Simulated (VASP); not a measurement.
The system is MnCuO2 (Crednerite).

```
CELL_PARAMETERS angstrom
2.76500 -1.44200 0.00000
2.76500 1.44200 0.00000
-1.48671 0.00000 5.70755
ATOMIC_POSITIONS crystal
Mn 0.00000 0.00000 0.00000
Cu 0.50000 0.50000 0.50000
O 0.41600 0.41600 0.14300
O 0.58400 0.58400 0.85700
```

Base run:

```yaml
Program: VASP 6.6.1
Functional: PBEsol
Potentials_or_basis: VASP PAW PBE potentials, release 64 (Mn_pv, Cu, O)
Cutoff: 520 eV
k_mesh: 9 × 9 × 4
Occupations: fermi-dirac, width 0.02 eV
Spin: collinear spin, ferromagnetic start
Starting_moments: "[5.0, 1.0, 0.0, 0.0] μB"
```

Its results: band gap on the k mesh none (metal or under the smearing width); pressure 15.0 GPa; net moment 3.80 μB per cell; site moments Mn +3.39; Cu +0.05; O +0.07 μB; largest force 6.072 eV/Å.

Problem. The run is repeated on the same cell with these changes: hubbard terms from none to Mn d U = 6 eV, Cu d U = 6 eV. What comes out?

Solution. Band gap on the k mesh 0.46 eV, direct; pressure 21.6 GPa; net moment 4.00 μB per cell; site moments Mn +3.84; Cu +0.03; O +0.00 μB; largest force 7.130 eV/Å.

The U term pushes filled and empty states of the shell apart.

Caveats: the PAW data sets were made with another functional, which shifts forces and pressure a little; the cell's inner coordinates are idealised or old, which leaves forces on the atoms; only a ferromagnetic start was run, and an antiferromagnetic order may lie lower in energy; semilocal functionals often make such compounds metallic where correlation or magnetic order opens a gap, which also shifts bond lengths (some runs); an odd mesh through Γ misses points on the zone boundary, where band edges often lie (some runs).

Run times: of two timed runs behind this (inputs of 4 atoms), the shorter took 86 s of wall time and the longer 1.7 min, on one MPI rank of Intel Xeon 6975P-C (Granite Rapids). Launch command: `mpirun -np 1 vasp_std > vasp.out`. The hosts were shared, so the times are rough.
